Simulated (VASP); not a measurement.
# CdO (Monteponite) (Fm-3m) in VASP: further runs

One crystal, CdO (Monteponite), is run at these levels: PBEsol+rVV10, RPBE+D3, RPBE+D3(BJ), RPBE+D4; tasks: relaxation of cell and atoms.

All numbers are computed with VASP 6.6.1; they aren't measurements. Logs are shortened: lines on timing, memory, paths and dates and some standing lists are left out, and cuts for length are marked.

### Step 1. Starting point

The structure is cubic, space group Fm-3m (No. 225). The conventional cell has a = 4.699 Å, b = 4.699 Å, c = 4.699 Å, α = 90.00°, β = 90.00°, γ = 90.00°. Around Cd (site symmetry m-3m) lie 6 O at 2.35 Å. O (site symmetry m-3m) is surrounded by 6 Cd at 2.35 Å.

### Step 2. Relaxation of cell and atoms, PBEsol+rVV10

Contents of INCAR:

```
SYSTEM = CdO
PREC     = Accurate       ! precision mode
ENCUT    = 600            ! plane-wave cutoff, eV
EDIFF    = 1E-7           ! SCF threshold, eV
ISMEAR   = -1             ! smearing method
SIGMA    = 0.05           ! smearing width, eV
LREAL    = .FALSE.        ! projectors in reciprocal space
LASPH    = .TRUE.         ! aspherical terms in the spheres
NELM     = 100            ! most SCF steps
ALGO     = Normal         ! electronic algorithm
ISIF     = 3              ! what is computed and relaxed
LWAVE    = .FALSE.        ! write WAVECAR
LCHARG   = .FALSE.        ! write CHGCAR
GGA      = PS             ! functional
LUSE_VDW = .TRUE.       
IVDW_NL  = 2            
BPARAM   = 20.0         
CPARAM   = 0.0093       
IBRION   = 2              ! ionic algorithm
NSW      = 60             ! ionic steps
EDIFFG   = -0.01          ! ionic threshold
```

Contents of KPOINTS:

```
Automatic mesh
0
G
  10 10 10
  0 0 0
```

Contents of POSCAR:

```
CdO
1.0
    0.0000000000      2.3495000000      2.3495000000
    2.3495000000      0.0000000000      2.3495000000
    2.3495000000      2.3495000000      0.0000000000
Cd O
1 1
Direct
    0.0000000000      0.0000000000      0.0000000000
    0.5000000000      0.5000000000      0.5000000000
```

Potentials or basis: VASP PAW PBE potentials, release 64 (Cd, O).

On the command line:

```
cat potpaw_PBE.64/Cd/POTCAR potpaw_PBE.64/O/POTCAR > POTCAR
mpirun -np 1 vasp_std > vasp.out
```

OUTCAR:

```text
SYSTEM = CdO
   PREC = Accurate
   ENCUT = 600
   EDIFF = 1E-7
   ISMEAR = -1
   LREAL = .FALSE.
   LASPH = .TRUE.
   NELM = 100
   ISIF = 3
   GGA = PS
   IVDW_NL = 2
   BPARAM = 20.0
   IBRION = 2
   NSW = 60
   EDIFFG = -0.01

 ion  position               nearest neighbor table
   1  0.000  0.000  0.000-   2 2.35   2 2.35   2 2.35   2 2.35   2 2.35   2 2.35
   2  0.500  0.500  0.500-   1 2.35   1 2.35   1 2.35   1 2.35   1 2.35   1 2.35

  LATTYP: Found a face centered cubic cell.
 ALAT       =     4.6990000000

  Lattice vectors:

 A1 = (   0.0000000000,   2.3495000000,   2.3495000000)
 A2 = (   2.3495000000,   0.0000000000,   2.3495000000)
 A3 = (   2.3495000000,   2.3495000000,   0.0000000000)

Analysis of symmetry for initial positions (statically):
=====================================================================
 Subroutine PRICEL returns:
 Original cell was already a primitive cell.

 Routine SETGRP: Setting up the symmetry group for a
 face centered cubic supercell.

 Subroutine GETGRP returns: Found 48 space group operations
 (whereof 48 operations were pure point group operations)
 out of a pool of 48 trial point group operations.

The static configuration has the point symmetry O_h .

Analysis of symmetry for dynamics (positions and initial velocities):
=====================================================================
 Subroutine PRICEL returns:
 Original cell was already a primitive cell.

 Routine SETGRP: Setting up the symmetry group for a
 face centered cubic supercell.

 Subroutine GETGRP returns: Found 48 space group operations
 (whereof 48 operations were pure point group operations)
 out of a pool of 48 trial point group operations.

The dynamic configuration has the point symmetry O_h .

 Subroutine INISYM returns: Found 48 space group operations
 (whereof 48 operations are pure point group operations),
 and found     1 'primitive' translations

----------------------------------------------------------------------------------------

                                     Primitive cell

  volume of cell :      25.9392

  direct lattice vectors                    reciprocal lattice vectors
     0.000000000  2.349500000  2.349500000    -0.212811236  0.212811236  0.212811236
     2.349500000  0.000000000  2.349500000     0.212811236 -0.212811236  0.212811236
     2.349500000  2.349500000  0.000000000     0.212811236  0.212811236 -0.212811236

  length of vectors
     3.322694765  3.322694765  3.322694765     0.368599874  0.368599874  0.368599874

  position of ions in fractional coordinates (direct lattice)
     0.000000000  0.000000000  0.000000000
     0.500000000  0.500000000  0.500000000

  ion indices of the primitive-cell ions
   primitive index   ion index
                 1           1
                 2           2

----------------------------------------------------------------------------------------

 KPOINTS: Automatic mesh

Automatic generation of k-mesh.
 Grid dimensions read from file:
 generate k-points for:   10   10   10

 Generating k-lattice:

  Cartesian coordinates                     Fractional coordinates (reciprocal lattice)
    -0.021281124  0.021281124  0.021281124     0.100000000  0.000000000  0.000000000
     0.021281124 -0.021281124  0.021281124     0.000000000  0.100000000  0.000000000
     0.021281124  0.021281124 -0.021281124     0.000000000  0.000000000  0.100000000

  Length of vectors
     0.036859987  0.036859987  0.036859987

  Shift w.r.t. Gamma in fractional coordinates (k-lattice)
     0.000000000  0.000000000  0.000000000

 Subroutine IBZKPT returns following result:
 ===========================================

 Found     47 irreducible k-points:

 Following reciprocal coordinates:
            Coordinates               Weight
  0.000000  0.000000  0.000000      1.000000
  0.100000  0.000000  0.000000      8.000000
  0.200000  0.000000  0.000000      8.000000
  0.300000  0.000000  0.000000      8.000000
  0.400000  0.000000  0.000000      8.000000
  0.500000  0.000000  0.000000      4.000000
[... 16 lines left out ...]
  0.300000  0.300000  0.000000      6.000000
  0.400000  0.300000  0.000000     24.000000
 [... further k-points ...]
   k-points           NKPTS =     47   k-points in BZ     NKDIM =     47   number of bands    NBANDS=     13
   number of dos      NEDOS =    301   number of ions     NIONS =      2
   total plane-waves  NPLWV =  21952
   dimension x,y,z NGX =    28 NGY =   28 NGZ =   28
   dimension x,y,z NGXF=    56 NGYF=   56 NGZF=   56
   ions per type =               1   1
   NGX,Y,Z   is equivalent  to a cutoff of  14.01, 14.01, 14.01 a.u.
   NGXF,Y,Z  is equivalent  to a cutoff of  28.02, 28.02, 28.02 a.u.
 SYSTEM =  CdO
   PREC   = accura    normal or accurate (medium, high low for compatibility)
   ISTART =      0    job   : 0-new  1-cont  2-samecut
   ICHARG =      2    charge: 1-file 2-atom 10-const
   ISPIN  =      1    spin polarized calculation?
   LNONCOLLINEAR =      F non collinear calculations
   LSORBIT =      F    spin-orbit coupling
   LASPH  =      T    aspherical Exc in radial PAW
   ENCUT  =  600.0 eV  44.10 Ry    6.64 a.u.   6.64  6.64  6.64*2*pi/ulx,y,z
   NELM   =    100;   NELMIN=  2; NELMDL= -5     # of ELM steps
   EDIFF  = 0.1E-06   stopping-criterion for ELM
   LREAL  =      F    real-space projection
   EDIFFG = -.1E-01   stopping-criterion for IOM
   NSW    =     60    number of steps for IOM
   IBRION =      2    ionic relax: 0-MD 1-quasi-New 2-CG
   NFREE  =      1    steps in history (QN), initial steepest desc. (CG)
   ISIF   =      3    stress and relaxation
   ISYM   =      2    0-nonsym 1-usesym 2-fastsym
   POTIM  = 0.5000    time-step for ionic-motion
   TEBEG  =    0.0;   TEEND  =   0.0 temperature during run
   PSTRESS=    0.0 pullay stress
   NELECT =      18.0000    total number of electrons
   NUPDOWN=      -1.0000    fix difference up-down
   EMIN   =  10.00;   EMAX   =-10.00  energy-range for DOS
   EFERMI =   0.00;   METHOD = LEGACY
   ISMEAR =    -1;   SIGMA  =   0.05  broadening in eV -4-tet -1-fermi 0-gaus
   EFERMI_NEDOS =   21; number of points for ismear=-14 and -15
   IALGO  =     38    algorithm
   IMIX   =      4    mixing-type and parameters
     AMIX     =   0.40;   BMIX     =  1.00
     AMIX_MAG =   1.60;   BMIX_MAG =  1.00
  volume/ion in A,a.u.               =      12.97        87.52
  Fermi-wavevector in a.u.,A,eV,Ry     =   1.449373  2.738918 28.581522  2.100683
  Thomas-Fermi vector in A             =   2.567107
   LORBIT       =      0    0 simple, 1 ext, 2 COOP (PROOUT), +10 PAW based schemes
   GGA     = PS    functional components
   LHFCALC =     F    Hartree Fock is set to
   AEXX    =    0.0000 exact exchange contribution
   IVDW_NL    =     2    kernel type
   BPARAM     =20.0000
   IVDW    =     0    specifies the selected vdW correction
   LEPSILON=     F    determine dielectric tensor
   LRPA    =     F    only Hartree local field effects (RPA)
 conjugate gradient relaxation of ions
 non-spin polarized calculation
  energy-cutoff  :      600.00
  volume of cell :       25.94
 maximum number of plane-waves:       893
   NGX = 13   NGY = 13   NGZ = 13

--------------------------------------- Ionic step        1  -------------------------------------------

 number of electron      18.0000002 magnetization

 Free energy of the ion-electron system (eV)
  ---------------------------------------------------
  ext. energy  EPLUGINS =         0.00000000
  ---------------------------------------------------
  free energy    TOTEN  =        -8.27133788 eV

  energy without entropy =       -8.27079445  energy(sigma->0) =       -8.27106616

------------------------ aborting loop because EDIFF is reached ----------------------------------------

  FORCE on cell =-STRESS in cart. coord.  units (eV):
  Direction    XX          YY          ZZ          XY          YZ          ZX
  --------------------------------------------------------------------------------------
  -------------------------------------------------------------------------------------
  Total       -0.0385365     -0.0385365     -0.0385365     -0.0000000      0.0000000     -0.0000000
  in kB       -2.3802720     -2.3802720     -2.3802720     -0.0000000      0.0000000     -0.0000000
  external PRESSURE =      -2.3802720 kB  Pullay stress =       0.0000000 kB
[... 57 lines left out ...]
  energy  without entropy=       -8.2708027639  energy(sigma->0) =       -8.27107381

--------------------------------------- Ionic step        3  -------------------------------------------

 number of electron      18.0000002 magnetization

 Free energy of the ion-electron system (eV)
  ---------------------------------------------------
  ext. energy  EPLUGINS =         0.00000000
  ---------------------------------------------------
  free energy    TOTEN  =        -8.27136473 eV

  energy without entropy =       -8.27082202  energy(sigma->0) =       -8.27109338

 E-fermi :   2.0535     XC(G=0): -11.9940

 val. band max:        1.8898986539   @ k =   0.5000   0.0000   0.0000
 cond. band min:       2.4037531261   @ k =   0.1000   0.0000   0.0000
 fundamental gap:      0.5138544722
 Fermi energy:         2.0535085240

 k-point     1 :       0.0000    0.0000    0.0000
  band No.  band energies     occupation
      1     -15.4508      2.00000
      2      -4.7658      2.00000
      3      -4.7658      2.00000
      4      -4.7658      2.00000
      5      -4.4594      2.00000
      6      -4.4594      2.00000
      7       0.5184      2.00000
      8       0.5184      2.00000
      9       0.5184      2.00000
     10       1.3449      2.00000
     11      16.6221      0.00000
     12      18.7640      0.00000
     13      18.7640      0.00000
[... 353 lines left out ...]
 k-point    24 :       0.4000    0.3000    0.0000
  band No.  band energies     occupation
      1     -14.8263      2.00000
      2      -5.1413      2.00000
      3      -4.8851      2.00000
      4      -4.4760      2.00000
      5      -4.2910      2.00000
      6      -4.1587      2.00000
      7      -1.6162      2.00000
      8      -0.0147      2.00000
      9       0.0559      2.00000
     10       6.2673      0.00000
     11      10.5324      0.00000
     12      12.6139      0.00000
     13      15.0318      0.00000

 [... further k-points ...]

------------------------ aborting loop because EDIFF is reached ----------------------------------------

  FORCE on cell =-STRESS in cart. coord.  units (eV):
  Direction    XX          YY          ZZ          XY          YZ          ZX
  --------------------------------------------------------------------------------------
  -------------------------------------------------------------------------------------
  Total        0.0000149      0.0000149      0.0000149     -0.0000000      0.0000000     -0.0000000
  in kB        0.0009226      0.0009226      0.0009226     -0.0000000      0.0000000     -0.0000000
  external PRESSURE =       0.0009226 kB  Pullay stress =       0.0000000 kB
[... 17 lines left out ...]
  FREE ENERGIE OF THE ION-ELECTRON SYSTEM (eV)
  ---------------------------------------------------
  free  energy   TOTEN  =        -8.2713647350 eV

  energy  without entropy=       -8.2708220228  energy(sigma->0) =       -8.27109338

 reached required accuracy - stopping structural energy minimisation
```

Run time: 62 s. Hardware: 1 thread of Intel Xeon 6975P-C (Granite Rapids), shared host; peak memory 0.27 GiB.

What came out:

| Property | Result |
| --- | --- |
| Free energy | -8.2714 eV |
| Relaxed volume | 12.95 Å³/atom |
| Relaxed cell | a = 3.321 Å, b = 3.321 Å, c = 3.321 Å, α = 60.00°, β = 60.00°, γ = 60.00° |
| Space group after relaxing (to 0.05 Å) | Fm-3m (No. 225) |
| Energy gained by relaxing | 0.0 meV/atom |
| Ionic steps | 3 |
| Pressure after relaxing | 0.0 GPa |
| Band gap on the k mesh | none (metal or under the smearing width) |

Final structure:
```
Cd O
1.0
     0.00000    2.34835    2.34835
     2.34835    0.00000    2.34835
     2.34835    2.34835    0.00000
Cd O
1 1
Direct
  0.00000 0.00000 0.00000
  0.50000 0.50000 0.50000
```

Levels at points of the mesh, in eV from the Fermi level:
```csv
k point,band 6,band 7,band 8,band 9,band 10,band 11,band 12,band 13
"(0.00, 0.00, 0.00)",-6.51,-1.54,-1.54,-1.54,-0.71,14.57,16.71,16.71
"(0.50, 0.00, 0.00)",-6.25,-4.00,-0.16,-0.16,4.10,7.08,11.63,11.63
"(0.50, 0.50, 0.00)",-5.79,-4.61,-2.53,-2.53,3.60,8.26,10.87,13.06
```

Caveat: the PAW data sets were made with another functional, which shifts forces and pressure a little; pairwise dispersion overbinds metals, which lowers pressure and volume; this crystal is a semiconductor, whose small gap the functional closes, so the metal is an error of the method.

### Step 3. Relaxation of cell and atoms, RPBE+D3

Contents of INCAR:

```
SYSTEM = CdO
PREC     = Accurate       ! precision mode
ENCUT    = 600            ! plane-wave cutoff, eV
EDIFF    = 1E-7           ! SCF threshold, eV
ISMEAR   = -1             ! smearing method
SIGMA    = 0.05           ! smearing width, eV
LREAL    = .False.        ! projectors in reciprocal space
LASPH    = .True.         ! aspherical terms in the spheres
NELM     = 60             ! most SCF steps
ALGO     = Normal         ! electronic algorithm
ISIF     = 3              ! what is computed and relaxed
LWAVE    = .False.        ! write WAVECAR
LCHARG   = .False.        ! write CHGCAR
GGA      = RP             ! functional
IVDW     = 11             ! dispersion correction
IBRION   = 2              ! ionic algorithm
NSW      = 40             ! ionic steps
EDIFFG   = -0.01          ! ionic threshold
```

Contents of KPOINTS:

```
Automatic mesh
0
Gamma
  10 10 10
  0 0 0
```

POSCAR is that of step 2.

Potentials or basis: VASP PAW PBE potentials, release 64 (Cd, O).

On the command line:

```
cat potpaw_PBE.64/Cd/POTCAR potpaw_PBE.64/O/POTCAR > POTCAR
mpirun -np 1 vasp_std > vasp.out
```

It took 23 s on 1 thread of Intel Xeon 6975P-C (Granite Rapids), shared host; peak memory 0.18 GiB.

Results (log left out):

```yaml
Free_energy: -7.7346 eV
Relaxed_volume: 14.04 Å³/atom
Relaxed_cell: a = 3.411 Å, b = 3.411 Å, c = 3.411 Å, α = 60.00°, β = 60.00°, γ = 60.00°
Space_group_after_relaxing_to_0.05_Å: Fm-3m (No. 225)
Energy_gained_by_relaxing: 32.9 meV/atom
Ionic_steps: 3
Pressure_after_relaxing: 0.0 GPa
Band_gap_on_the_k_mesh: none (metal or under the smearing width)
Dispersion_energy_per_atom: -0.392 eV
```

Step by step:
```tsv
step	energy change (eV)	largest force (eV/Å)	pressure (GPa)	volume (Å³)
1	0.0000	0.0000	10.64	25.94
2	-0.0482	0.0000	-4.37	29.31
3	-0.0658	0.0000	0.01	28.07
```

Final structure:
```
CELL_PARAMETERS angstrom
0.00000 2.41218 2.41218
2.41218 0.00000 2.41218
2.41218 2.41218 0.00000
ATOMIC_POSITIONS crystal
Cd 0.00000 0.00000 0.00000
O 0.50000 0.50000 0.50000
```

Levels at points of the mesh, in eV from the Fermi level:
```tsv
k point	band 6	band 7	band 8	band 9	band 10	band 11	band 12	band 13
(0.00, 0.00, 0.00)	-6.54	-1.21	-1.21	-1.21	-0.67	14.78	16.38	16.38
(0.50, 0.00, 0.00)	-6.35	-3.77	-0.18	-0.18	4.32	6.67	11.48	11.48
(0.50, 0.50, 0.00)	-6.02	-3.92	-2.09	-2.09	3.49	8.14	10.83	12.64
```

Caveat: the PAW data sets were made with another functional, which shifts forces and pressure a little; pairwise dispersion overbinds metals, which lowers pressure and volume; this crystal is a semiconductor, whose small gap the functional closes, so the metal is an error of the method.

[end of part 1 of 2]
